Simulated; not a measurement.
Input and command of a calculation (plane waves; scalar-relativistic PAW potentials unless the input names others):

```yaml
crystal:
  lattice:
    - [0.0, 2.73125, 2.73125]
    - [2.73125, 0.0, 2.73125]
    - [2.73125, 2.73125, 0.0]
  atoms:
    - { symbol: Ca, position: [-0.0549199085, 0.0, 0.0] }
    - { symbol: F, position: [0.25, 0.25, 0.25] }
    - { symbol: F, position: [0.75, 0.75, 0.75] }
basis:
  ecutwfc: "600 eV"
kpoints:
  mp_grid: { grid: [8, 8, 8] }
hamiltonian:
  xc: lda
scf:
  occupations: { method: cold, width: 0.2 }
output:
  forces: true
  eigenvalues: true
  stress: true
```

```bash
dft run input.yaml --threads 1 --pin off --max-ram 1228MiB --backend cpu --events-out ev --progress --plain --runs-dir out
```

Abridged log:
```
Pseudopotentials: kind: paw
Pseudopotential: Ca, paw, valence charge 10, recommended cutoff 420 eV (normal)
Pseudopotential: F, paw, valence charge 7, recommended cutoff 420 eV (normal)
Functional definition: SPW92
Crystal: 3 atoms, lattice volume = 40.749 Å³
Basis set: ecut = 600 eV, 1363 PW (Γ)
Bands: 16, of which v1, the nominal top of the filled ones, is band 12 counted from 1 (11 counted from 0)
Symmetry: 4 space group operations
Space group: Imm2 (ITA 44), of the structure as read, at distance tolerance 3.4e-5 Å
k-points: 95 of 512 (time reversal used)
Initial density: superposition of atomic densities (neutral atoms: chi_scale 0, normalization atom), corrected by the library's trained network
Initial wavefunctions: pseudopotential atomic-orbital guess
Functional: x = slater, c = lda
SCF iter   1: F=—  HF=-3366.551618 eV  |F-HF|=—  |Δ(HF+E_count)|=         —  Δρ=1.88e-2  dr2=1.06e-1  ethr=1.77e-3  ⟨swp⟩=6.2  Hψ=8872  notcnv=0
SCF iter   2: F=—  HF=-3366.525764 eV  |F-HF|=—  |Δ(HF+E_count)|=   2.59e-2  S|Δr|=    0.00e0  Δρ=1.06e-2  dr2=2.11e-2  ethr=4.41e-4  ⟨swp⟩=2.0  Hψ=3573  notcnv=0
SCF iter   3: F=—  HF=-3366.519009 eV  |F-HF|=—  |Δ(HF+E_count)|=   6.76e-3  S|Δr|=    0.00e0  Δρ=2.17e-3  dr2=8.96e-4  ethr=8.78e-5  ⟨swp⟩=2.2  Hψ=2201  notcnv=0
SCF iter   4: F=—  HF=-3366.518691 eV  |F-HF|=—  |Δ(HF+E_count)|=   3.18e-4  S|Δr|=    0.00e0  Δρ=4.86e-4  dr2=2.68e-5  ethr=3.73e-6  ⟨swp⟩=2.8  Hψ=2558  notcnv=0
SCF iter   5: F=—  HF=-3366.518680 eV  |F-HF|=—  |Δ(HF+E_count)|=   1.13e-5  S|Δr|=    0.00e0  Δρ=3.00e-5  dr2=1.15e-7  ethr=1.12e-7  ⟨swp⟩=2.9  Hψ=2635  notcnv=0
SCF iter   6: F=-3366.518680 eV  HF=-3366.518680 eV  |F-HF|=5.62e-10  |Δ(HF+E_count)|=   1.03e-8  S|Δr|=    0.00e0  Δρ=3.42e-6  dr2=1.95e-9  ethr=4.17e-10  ⟨swp⟩=5.2  Hψ=7148  notcnv=0
SCF 1 converged in 6 iterations: F = -3366.518680 eV  dr2 = 1.95e-9
SCF converged after 6 iterations
Stability not checked: this state was not tested for a lower state beside it, because cold or Methfessel-Paxton smearing, or corrected tetrahedra, fill the levels in a way that the test cannot read (fill_not_monotonic; see scf.lower_state_search)
Free energy (F): -3366.518680 eV
Harris-Foulkes:  -3366.518680 eV  (|F-HF|=5.62e-10)
Internal energy: -3366.518680 eV  (E = F + TS)
E sigma→0 (E₀):  -3366.518680 eV
Fermi energy:    6.488601 eV
Step filling:    the computed levels leave a gap of 6.8483 eV = 34.2 smearing widths at the electron count; against every level under it full and every level over it empty, smearing changes F+E_penalty+E_count by +1.94e-133 meV and its σ→0 estimate by -7.37e-129 meV
--- Forces (eV/Å), atoms counted from 1 ---
  atom   1  Ca     0.00000000     0.63163235     0.63163235
  atom   2  F      0.20653956    -0.31583854    -0.31583854
  atom   3  F     -0.20653956    -0.31583854    -0.31583854
--- Stress (GPa, compression-positive) ---
       -4.330133       0.000000       0.000000
        0.000000      -4.762801       1.636156
        0.000000       1.636156      -4.762801
  P = ⅓ Tr σ = -4.6186 GPa (-46.186 kbar)
```

Apart from outputs and empty bands, the input differs from a reference run on usual settings in scf.occupations.method: "gaussian" → "cold"; scf.occupations.width: 0.05 → 0.2; basis.ecutwfc: 420 → "600 eV". The reference, at the same geometry (not necessarily relaxed), gave pressure -4.62 GPa, largest force 0.892 eV/Å, gap on the mesh 6.85 eV. This run converged in 6 SCF iterations (reference: 6) with an energy at zero smearing 4.96 meV/atom below the reference's, pressure -4.62 GPa, largest force 0.893 eV/Å, gap on the mesh 6.85 eV.

Run times: 3 timed runs behind this (inputs of 3 atoms) took 0.79 to 3.4 s of wall time each, on one thread (processor not recorded). The program was a development build.
